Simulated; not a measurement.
Trial inputs on BiSb

All trials start from this input:

```yaml
crystal:
  lattice:
    - [2.226295638, 1.2853523859, 3.97514957]
    - [-2.226295638, 1.2853523859, 3.97514957]
    - [0.0, -2.5707047717, 3.97514957]
  atoms:
    - { symbol: Sb, position: [0.76803116, 0.76803116, 0.76803116] }
    - { symbol: Bi, position: [0.23196749, 0.23196749, 0.23196749] }
basis:
  ecutwfc: 420
kpoints:
  mp_grid: { grid: [6, 6, 6] }
hamiltonian:
  xc: pbe
scf:
  occupations: { method: gaussian, width: 0.1 }
output:
  forces: true
  stress: true
  eigenvalues: true
```

Command:

```bash
dft run input.yaml --threads 1 --pin off --max-ram 1331MiB --backend cpu --events-out ev --progress --plain --runs-dir out
```

The run converges in 6 SCF iterations on 32 irreducible k-points: pressure 0.79 GPa, largest force 0.070 eV/Å.

Settings here are deliberately varied, not converged. Each trial's input is given as a difference from the reference's; energies are extrapolated to zero smearing where there is one, and pressure is positive in compression.

Question: Trial 1 (one atom moved):

```diff
 crystal:
   atoms:
-    - { symbol: Bi, position: [0.23196749, 0.23196749, 0.23196749] }
+    - { symbol: Bi, position: [0.2384507964, 0.2384507964, 0.2190008772] }
-basis:
-  ecutwfc: 420
+basis: {}
 kpoints:
-  mp_grid: { grid: [6, 6, 6] }
+  mp_grid: { grid: [3, 3, 3] }
 scf:
+  max_iter: 40
 output:
+  dos: {}
```

How does this run end?

Answer: The run converges in 6 SCF iterations on 10 irreducible k-points: energy 56.3 meV per atom below the reference, pressure 0.76 GPa, largest force 0.116 eV/Å, gap on the sampled k-points 1.44 eV.

Question: Trial 2:

```diff
 basis:
-  ecutwfc: 420
+  ecutwfc: 30
 kpoints:
-  mp_grid: { grid: [6, 6, 6] }
+  mp_grid: { kspacing: 0.52 }
+  band_path: { path: [[0, 0, 0], [0.5, 0, 0], [0.5, 0.5, 0.5]], npoints: 4 }
 scf:
+  n_extra_bands: 12
+  mixing: { algorithm: broyden, ndim: 12, q_tf: 0.33 }
+  initial_density: { chi_scale: 0, normalization: atom }
+  max_iter: 91
```

What happens?

Answer: The program refuses the input:

```text
Error: inconsistent input (scf.n_extra_bands, basis.ecutwfc, kpoints): n_bands = 27 exceeds the smallest per-k basis n_pw = 21 (k-point 0, counted from 0 among those solved) — raise basis.ecutwfc or lower scf.n_extra_bands
```

Next try, with these keys changed back:

```diff
 basis:
-  ecutwfc: 30
+  ecutwfc: 420
```

The run converges in 7 SCF iterations on 13 irreducible k-points: energy 20.3 meV per atom below the reference, pressure 0.63 GPa, largest force 0.085 eV/Å, gap on the sampled k-points 0.39 eV.

Question: Trial 3 (volume scaled far):

```diff
 crystal:
   lattice:
-    - [2.226295638, 1.2853523859, 3.97514957]
-    - [-2.226295638, 1.2853523859, 3.97514957]
-    - [0.0, -2.5707047717, 3.97514957]
+    - [1.4024783688, 0.8097212638, 2.5041873099]
+    - [-1.4024783688, 0.8097212638, 2.5041873099]
+    - [0.0, -1.6194425275, 2.5041873099]
 kpoints:
-  mp_grid: { grid: [6, 6, 6] }
+  mp_grid: { grid: [3, 3, 3] }
 scf:
-  occupations: { method: gaussian, width: 0.1 }
+  occupations: { method: gaussian }
+  algorithm: density_mixing
+  max_iter: 70
```

What does the program give?

Answer: The run converges in 8 SCF iterations on 6 irreducible k-points: energy 33.63 eV per atom above the reference, pressure 1450 GPa, largest force 33.575 eV/Å, no gap.

Question: Trial 4:

```diff
 scf:
-  occupations: { method: gaussian, width: 0.1 }
+  occupations: { method: methfessel_paxton, width: "0.005 Ry" }
 output:
-  stress: true
+  stress: false
```

What happens?

Answer: The run converges in 6 SCF iterations on 32 irreducible k-points: energy 0.05 meV per atom below the reference, largest force 0.071 eV/Å, gap on the sampled k-points 0.13 eV.

Question: Trial 5:

```diff
 basis:
-  ecutwfc: 420
+  ecutwfc: 17.0
 scf:
+  mixing: { algorithm: anderson, beta: 0.71 }
+  initial_density: { chi_scale: 0, normalization: atom }
+  max_iter: 54
+magnetization:
+  spin_polarized: true
```

What happens?

Answer: The program refuses the input:

```text
Error: inconsistent input (basis.ecutwfc, kpoints): the smallest per-k basis holds n_pw = 6 plane waves (k-point 12, counted from 0 among those solved) but the deck needs at least 16 band(s) per channel, and no run solves more bands than the smallest per-k basis has plane waves …
```

Question: Trial 6:

```diff
-basis:
-  ecutwfc: 420
+basis: {}
```

What does the program give?

Answer: The run converges in 6 SCF iterations on 32 irreducible k-points: the reference's energy to 0.01 meV per atom, pressure 0.79 GPa, largest force 0.070 eV/Å.

Question: Trial 7 (origin moved):

```diff
 crystal:
   atoms:
-    - { symbol: Sb, position: [0.76803116, 0.76803116, 0.76803116] }
-    - { symbol: Bi, position: [0.23196749, 0.23196749, 0.23196749] }
+    - { symbol: Sb, position: [1.54003116, 1.37403116, 0.86803116] }
+    - { symbol: Bi, position: [1.00396749, 0.83796749, 0.33196749] }
 basis:
-  ecutwfc: 420
+  ecutwfc: 40
 kpoints:
-  mp_grid: { grid: [6, 6, 6] }
+  mp_grid: { grid: [7, 2, 3] }
 scf:
-  occupations: { method: gaussian, width: 0.1 }
+  occupations: { method: fixed }
+  mixing: { algorithm: broyden, beta: 0.36 }
+  initial_density: { chi_scale: 0, normalization: atom }
+  convergence: { dr2_threshold: "1e-5 eV" }
+  max_iter: 79
```

What does the program give?

Answer: The run converges in 9 SCF iterations on 22 irreducible k-points: energy 653 eV per atom above the reference, pressure -888 GPa (unreliable at so low a cutoff), largest force 5.870 eV/Å (unreliable too), no gap. It warns that bands overlap at the filling; that the cutoff lies under the recommended one, 420 eV for these potentials; that the SCF threshold is loose for the forces; that the bands looked metallic on the way; that the SCF threshold is loose for the stress; that the mesh lowers the symmetry.

Question: Trial 8:

```diff
 basis:
-  ecutwfc: 420
+  ecutwfc: "11 Ha"
+  precision: f64
 kpoints:
-  mp_grid: { grid: [6, 6, 6] }
+  mp_grid: { grid: [2, 7, 2] }
 hamiltonian:
-  xc: pbe
+  xc: r2scan
+  dispersion: d3bjatm
 scf:
-  occupations: { method: gaussian, width: 0.1 }
+  occupations: { method: cold, width: "0.01 Ry" }
+  convergence: { dr2_threshold: "1e-2 eV" }
```

What happens?

Answer: The run converges in 3 SCF iterations on 12 irreducible k-points: pressure 0.35 GPa (unreliable at so low a cutoff), largest force 0.293 eV/Å (unreliable too). It warns that the cutoff lies under the recommended one, 500 eV for these potentials; that the SCF threshold is loose for the forces; that not every printed level is settled; that the SCF threshold is loose for the stress; that the mesh lowers the symmetry.

Run times: 8 of the runs behind this (inputs of 2 atoms) took 1.5 to 7.6 s of wall time each (median 6.1 s), on one thread (processor not recorded). The program was a development build.
